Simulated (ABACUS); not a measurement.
# ZnS (F-43m) in ABACUS: further runs

The runs below take ZnS through single point, with MS2, TPSS.

Program: ABACUS 3.10.1. These are calculated values, not measurements. Logs are shortened: lines on timing, memory, paths and dates and some standing lists are left out, and cuts for length are marked.

**What was measured.**

“Electronic, vibrational, and thermodynamic properties of ZnS (zincblende and rocksalt structure)”, 2009, arxiv:0911.5022 quotes, for a bulk crystal of ZnS at 19 K: band gap 3.85 eV (direct).

How close the calculation comes is told below.

**1. Starting point**

The structure is cubic, space group F-43m (No. 216). Conventional cell: a = 5.404 Å, b = 5.404 Å, c = 5.404 Å, α = 90.00°, β = 90.00°, γ = 90.00°. Zn (site symmetry -43m) has 4 S at 2.34 Å as nearest neighbours. S (site symmetry -43m) has 4 Zn at 2.34 Å as nearest neighbours.

**2. Single point, MS2**

Input file run_abacus.py:

```python
"""ABACUS run from a structure file: ASE reads it, the script writes STRU, KPT and INPUT."""
import re
import subprocess
from ase.io import read
from ase.units import Bohr

atoms = read("POSCAR")
atoms = atoms[(-atoms.numbers).argsort(kind="stable")]  # ABACUS lists atoms element by element
pseudo = {'Zn': 'Zn_ONCV_PBE-1.2.upf', 'S': 'S_ONCV_PBE-1.2.upf'}
orbital = {}
magmoms = None
kmesh = [6, 6, 6]
params = {
    'suffix': 'ZnS',
    'calculation': 'scf',
    'basis_type': 'pw',
    'pseudo_dir': './',
    'symmetry': 1,
    'dft_functional': 'MGGA_X_MS2+GGA_C_REGTPSS',
    'ecutwfc': 97,
    'pseudo_rcut': 10,
    'nspin': 1,
    'nbands': 23,
    'ks_solver': 'dav',
    'smearing_method': 'fd',
    'smearing_sigma': 0.00367493,
    'scf_thr': 1e-08,
    'scf_nmax': 100,
    'mixing_type': 'broyden',
    'mixing_beta': 0.7,
    'cal_force': 1,
    'cal_stress': 1,
    'mixing_tau': 1,
    'out_chg': 1,
    'out_pot': 2,
    'out_elf': 1,
}

symbols = atoms.get_chemical_symbols()
elements = list(dict.fromkeys(symbols))
lines = ["ATOMIC_SPECIES"] + [f"{e} {atoms.get_masses()[symbols.index(e)]:.4f} {pseudo[e]}" for e in elements]
if orbital:
    lines += ["", "NUMERICAL_ORBITAL"] + [orbital[e] for e in elements]
lines += ["", "LATTICE_CONSTANT", f"{1 / Bohr:.10f}", "", "LATTICE_VECTORS"]
lines += [" ".join(f"{x:.10f}" for x in v) for v in atoms.cell]
lines += ["", "ATOMIC_POSITIONS", "Direct"]
for e in elements:
    lines += ["", e, "0.0", str(symbols.count(e))]
    for i, p in enumerate(atoms.get_scaled_positions(wrap=False)):
        if symbols[i] == e:
            mag = "" if magmoms is None else " mag " + " ".join(str(x) for x in (magmoms[i] if isinstance(magmoms[i], list) else [magmoms[i]]))
            lines.append(" ".join(f"{x:.10f}" for x in p) + " 1 1 1" + mag)
open("STRU", "w").write("\n".join(lines) + "\n")
open("KPT", "w").write("K_POINTS\n0\nGamma\n%d %d %d 0 0 0\n" % tuple(kmesh))
open("INPUT", "w").write("INPUT_PARAMETERS\n" + "".join(f"{k:<20s}{v}\n" for k, v in params.items()))

done = subprocess.run(['mpirun', '-np', '4', 'abacus'])
if done.returncode:
    raise SystemExit(done.returncode)
log = open("OUT.ZnS/running_scf.log").read()
print("final energy (eV):", re.findall(r"FINAL_ETOT_IS (\S+)", log))
```

Input file POSCAR:

```
ZnS
1.0
    0.0000000000      2.7020000000      2.7020000000
    2.7020000000      0.0000000000      2.7020000000
    2.7020000000      2.7020000000      0.0000000000
Zn S
1 1
Direct
    0.7500000000      0.7500000000      0.7500000000
    0.0000000000      0.0000000000      0.0000000000
```

Potentials or basis: SG15 ONCV 1.2 PBE, plane waves.

Started as:

```console
> OMP_NUM_THREADS=1 python run_abacus.py > log
```

running log:

```text
ABACUS v3.10.1

               Atomic-orbital Based Ab-initio Computation at UStc

 ------------------------------------------------------------------------------------

 READING GENERAL INFORMATION
                           global_out_dir = OUT.ZnS/
                           global_in_card = INPUT
                               pseudo_dir = ./
                              orbital_dir =
                                    DSIZE = 4
                                    GSIZE = 1

 READING UNITCELL INFORMATION
                                    ntype = 2
                  lattice constant (Bohr) = 1.88973
              lattice constant (Angstrom) = 1

 READING ATOM TYPE 1
                               atom label = Zn
                      L=0, number of zeta = 1
                      L=1, number of zeta = 1
                      L=2, number of zeta = 1
             number of atom for this type = 1

 READING ATOM TYPE 2
                               atom label = S
                      L=0, number of zeta = 1
                      L=1, number of zeta = 1
                      L=2, number of zeta = 1
             number of atom for this type = 1

                        TOTAL ATOM NUMBER = 2
DIRECT COORDINATES
    atom                   x                   y                   z     mag                  vx                  vy                  vz
taud_Zn1            0.7500000000        0.7500000000        0.7500000000  0.0000        0.0000000000        0.0000000000        0.0000000000
taud_S1            0.0000000000        0.0000000000        0.0000000000  0.0000        0.0000000000        0.0000000000        0.0000000000

                          Volume (Bohr^3) = 266.246
                             Volume (A^3) = 39.4535

 Lattice vectors: (Cartesian coordinate: in unit of a_0)
                   +0              +2.702              +2.702
               +2.702                  +0              +2.702
               +2.702              +2.702                  +0
 Reciprocal vectors: (Cartesian coordinate: in unit of 2 pi/a_0)
            -0.185048           +0.185048           +0.185048
            +0.185048           -0.185048           +0.185048
            +0.185048           +0.185048           -0.185048
 The esolver type has been set to : ksdft_pw

                PAO radial cut off (Bohr) = 10

 Read in pseudopotential file is Zn_ONCV_PBE-1.2.upf
                     pseudopotential type = NC
          exchange-correlation functional = PBE
                 nonlocal core correction = 0
                        valence electrons = 20
                                     lmax = 2
                           number of zeta = 0
                     number of projectors = 6
                           L of projector = 0
                           L of projector = 0
                           L of projector = 1
                           L of projector = 1
                           L of projector = 2
                           L of projector = 2
 XC functional updated to : MGGA_X_MS2+GGA_C_REGTPSS
          exchange-correlation functional = MGGA_X_MS2+GGA_C_REGTPSS
                PAO radial cut off (Bohr) = 10

 Read in pseudopotential file is S_ONCV_PBE-1.2.upf
                     pseudopotential type = NC
          exchange-correlation functional = PBE
                 nonlocal core correction = 0
                        valence electrons = 6
                                     lmax = 1
                           number of zeta = 0
                     number of projectors = 4
                           L of projector = 0
                           L of projector = 0
                           L of projector = 1
                           L of projector = 1
 XC functional updated to : MGGA_X_MS2+GGA_C_REGTPSS
          exchange-correlation functional = MGGA_X_MS2+GGA_C_REGTPSS
     initial pseudo atomic orbital number = 0

 SETUP THE ELECTRONS NUMBER
            electron number of element Zn = 20
      total electron number of element Zn = 20
             electron number of element S = 6
       total electron number of element S = 6
            AUTOSET number of electrons:  = 26
                           occupied bands = 13
                                   NBANDS = 23
                                   NLOCAL = 18

%%%%%%%%%%%%%%%%%%%%%%%%%%%%%%%%%%%%%%%%%%%%%%%%%%%%%%%%%%%%%%%%%%%%%%%%%%%%%%%%%%%%%%%%%%%%%%%%%%%%%%%%%%
 Warning: the number of valence electrons in pseudopotential > 12 for Zn: [Ar] 3d10 4s2
 Pseudopotentials with additional electrons can yield (more) accurate outcomes, but may be less efficient.
 If you're confident that your chosen pseudopotential is appropriate, you can safely ignore this warning.
%%%%%%%%%%%%%%%%%%%%%%%%%%%%%%%%%%%%%%%%%%%%%%%%%%%%%%%%%%%%%%%%%%%%%%%%%%%%%%%%%%%%%%%%%%%%%%%%%%%%%%%%%%

 SETUP THE PLANE WAVE BASIS
 energy cutoff for charge/potential (unit:Ry) = 388
            fft grid for charge/potential = [ 45, 45, 45 ]
[... 62 lines left out ...]
                              POINT GROUP = T_d
                                       C2 = 3
                                       C3 = 8
                                       C4 = 0
                                       C6 = 0
                                       S1 = 6
                                       S3 = 0
                                       S4 = 6
                                       S6 = 0
               POINT GROUP IN SPACE GROUP = T_d

 SETUP K-POINTS
                                    nspin = 1
                   Input type of k points = Monkhorst-Pack(Gamma)
                                   nkstot = 216
                       right hand lattice = 1
(for reciprocal lattice: )
                             BRAVAIS TYPE = 2
                     BRAVAIS LATTICE NAME = 02. Cubic I (body-centered)
                                    ibrav = 2
                       right hand lattice = 1
(for k-lattice: )
                             BRAVAIS TYPE = 2
                     BRAVAIS LATTICE NAME = 02. Cubic I (body-centered)
                                    ibrav = 2
                       right hand lattice = 1
                        ROTATION MATRICES = 48
                               nkstot_ibz = 16
K-POINTS REDUCTION ACCORDING TO SYMMETRY
     IBZ    DIRECT_X    DIRECT_Y    DIRECT_Z  WEIGHT  ibz2bz
       1  0.00000000  0.00000000  0.00000000  0.0046       0
       2  0.16666667  0.16666667  0.16666667  0.0370       1
       3  0.33333333  0.33333333  0.33333333  0.0370       2
       4  0.50000000  0.50000000  0.50000000  0.0185       3
       5  0.16666667  0.16666667  0.00000000  0.0278       7
       6  0.33333333  0.33333333  0.16666667  0.1111       8
[... 8 lines left out ...]
      15  0.50000000  0.33333333 -0.33333333  0.1111      52
      16  0.50000000  0.33333333 -0.16666667  0.0556      58

                               nkstot now = 16
[... K-POINTS DIRECT COORDINATES: 16 rows ...]

           k-point number in this process = 16
       minimum distributed K point number = 16
[... stars of the k points ...]

[... K-POINTS CARTESIAN COORDINATES: 16 rows ...]

[... K-POINTS DIRECT COORDINATES: 16 rows ...]

 SETUP PLANE WAVES FOR WAVE FUNCTIONS
     energy cutoff for wavefunc (unit:Ry) = 97
              fft grid for wave functions = [ 45, 45, 45 ]
                    number of plane waves = 5329
                         number of sticks = 409

 PARALLEL PW FOR WAVE FUNCTIONS
     PROC   COLUMNS(POT)             PW
        1            102           1332
        2            102           1332
        3            102           1332
        4            103           1333
 --------------- sum -------------------
        4            409           5329

 SETUP NONLOCAL PSEUDOPOTENTIALS IN PLANE WAVE BASIS
 Zn non-local projectors:
 projector 1 L=0
 projector 2 L=0
 projector 3 L=1
 projector 4 L=1
 projector 5 L=2
 projector 6 L=2
 S non-local projectors:
 projector 1 L=0
 projector 2 L=0
 projector 3 L=1
 projector 4 L=1
      TOTAL NUMBER OF NONLOCAL PROJECTORS = 26

 Init Non-Local PseudoPotential table :
 Init Non-Local-Pseudopotential done.

                                     npwx = 1071

 -------------------------------------------
 SELF-CONSISTENT
 -------------------------------------------
                                 init_chg = atomic

 PW ALGORITHM --------------- ION=   1  ELEC=   1--------------------------------
 Notice: Threshold on eigenvalues was too large.
 hsover_error=0.26 > DRHO=0.182391
 Origin diag ethr = 0.01
 New diag ethr = 0.000701505

 Density error is 0.14178907776
                          Error Threshold = 0.000701504848856
----------------------------------------------------------
     Energy           Rydberg                 eV
----------------------------------------------------------
 E_KohnSham     -417.6979130706      -5683.0716604687
 E_Harris       -425.0211355212      -5782.7092135179
 E_Fermi        0.7676725323         10.4447206376
----------------------------------------------------------
[... 87 lines left out ...]
 Density error is 4.23674654524e-09
                          Error Threshold = 3.29388534622e-10
----------------------------------------------------------
     Energy           Rydberg                 eV
----------------------------------------------------------
 E_KohnSham     -418.1491168179      -5689.2106023911
 E_KS(sigma->0) -418.1491168179      -5689.2106023911
 E_Harris       -418.1479459349      -5689.1946717103
 E_band         -44.3173759191       -602.9688329079
 E_one_elec     -335.3805041677      -4563.0858547929
 E_Hartree      169.7492442707       2309.5569532756
 E_xc           -37.9225442528       -515.9626844956
 E_Ewald        -214.5953126681      -2919.7190163781
 E_entropy(-TS) -0.0000000000        -0.0000000000
 E_descf        0.0000000000         0.0000000000
 E_exx          0.0000000000         0.0000000000
 E_Fermi        0.7868028328         10.7050017293
----------------------------------------------------------

 charge density convergence is achieved
 final etot is -5689.2106024 eV
 EFERMI = 10.705001729 eV
The vacuum level is 11.00118699 eV

 STATE ENERGY(eV) AND OCCUPATIONS    NSPIN == 1
 1/16 kpoint (Cartesian) = 0.0000 0.0000 0.0000 (1065 pws)
       1       -119.057     0.00925926
       2       -72.2169     0.00925926
       3       -72.2169     0.00925926
       4       -72.2169     0.00925926
       5       -5.24089     0.00925926
       6        3.20635     0.00925926
[... 140 lines left out ...]
      22        28.3237        0.00000
      23        29.4620        0.00000

[... levels at 10 further k points ...]

------------------------------------------------------------------------------------------
 TOTAL-FORCE (eV/Angstrom)
------------------------------------------------------------------------------------------
                       Zn1         0.0000000000         0.0000000000         0.0000000000
                        S1         0.0000000000         0.0000000000         0.0000000000
------------------------------------------------------------------------------------------

----------------------------------------------------------------
 TOTAL-STRESS (KBAR)
----------------------------------------------------------------
      1559.1813327188        -0.0000000000         0.0000000000
        -0.0000000000      1559.1813327188         0.0000000000
        -0.0000000000         0.0000000000      1559.1813327188
----------------------------------------------------------------
 TOTAL-PRESSURE: 1559.181333 KBAR

 --------------------------------------------
 !FINAL_ETOT_IS -5689.2106023910764634 eV
 --------------------------------------------
```

Wall time 26 s (4 MPI ranks of Intel Xeon 6975P-C (Granite Rapids), shared host); peak memory 0.36 GiB.

Results:

- Free energy: -5689.2106 eV
- Pressure: 155.9 GPa
- Band gap on the k mesh: 2.63 eV, direct

Caveat: the pressure on the cell as given is tens of GPa; the potentials were made for another functional, which shifts forces and pressure.

**3. Single point, TPSS**

run_abacus.py, as its differences from that of step 2:

```diff
@@ -18,3 +18,3 @@
     'symmetry': 1,
-    'dft_functional': 'MGGA_X_MS2+GGA_C_REGTPSS',
+    'dft_functional': 'MGGA_X_TPSS+MGGA_C_TPSS',
     'ecutwfc': 97,
@@ -34,4 +34,3 @@
     'out_chg': 1,
-    'out_pot': 2,
-    'out_elf': 1,
+    'kpar': 4,
 }
```

POSCAR is that of step 2.

Potentials or basis: SG15 ONCV 1.2 PBE, plane waves.

Started as:

```console
> OMP_NUM_THREADS=1 python run_abacus.py > log
```

Wall time 35 s (4 MPI ranks of Intel Xeon Platinum 8488C (Sapphire Rapids), shared host); peak memory 0.44 GiB.

The run converged. Its results:

- Free energy: -5724.1536 eV
- Pressure: 2.4 GPa
- Band gap on the k mesh: 2.31 eV, direct

Levels at points of the mesh, in eV from the valence-band top:
```
           k point  band 9  band 10  band 11  band 12  band 13  band 14  band 15  band 16  band 17  band 18
(0.00, 0.00, 0.00)   -5.84    -5.84     0.00     0.00     0.00     2.31     6.70     6.70     6.70    12.01
(0.50, 0.50, 0.50)   -5.80    -5.64    -5.30    -0.87    -0.87     3.55     7.17     7.17     8.96    12.33
(0.50, 0.50, 0.00)   -5.76    -5.62    -4.53    -2.23    -2.23     3.48     4.30    11.17    12.36    12.36
```

Caveat: the potentials were made for another functional, which shifts forces and pressure.

**4. Against experiment**

Step 3. Against the measured gap of ZnS, 3.85 eV (direct; 19 K; quoted in “Electronic, vibrational, and thermodynamic properties of ZnS (zincblende and rocksalt structure)”, 2009, arxiv:0911.5022), the calculated 2.31 eV is off by -1.54 eV. The value is that of TPSS, without temperature or zero-point motion.
